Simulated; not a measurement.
Te2Pd (Merenskyite), 3 atoms in the cell. The structure is trigonal, space group P-3m1 (No. 164). Conventional cell: a = 4.037 Å, b = 4.037 Å, c = 5.126 Å, α = 90.00°, β = 90.00°, γ = 120.00°. Around Te (site symmetry 3m) lie 3 Pd at 2.66 Å. Around Pd (site symmetry -3m) lie 6 Te at 2.66 Å. 

- Program: an electronic-structure code
- Task: single point
- Functional: PBE
- Potentials or basis: built-in PAW
- Cutoff: 420 eV (not typed: the program's choice for these potentials)
- k mesh: 8 × 8 × 5
- Occupations: gaussian, width 0.017 eV
- Spin: no spin polarisation

Potentials or basis: built-in PAW.

Run with:

```console
$ dft run input.yaml --threads 2 --pin off --max-ram 5632MiB --backend cpu --events-out ev --progress --plain --runs-dir out
```

Hardware: 2 threads of Intel(R) Xeon(R) Processor @ 2.50GHz (Skylake/Cascade Lake), on a shared host.

Task: Estimate the wall time of this run.

Result: It took 4.5 s on 2 threads of Intel(R) Xeon(R) Processor @ 2.50GHz (Skylake/Cascade Lake) (shared host), peak memory 0.41 GiB. Counts: scf iterations 7, plane waves 1409, k points 40, bands 30.
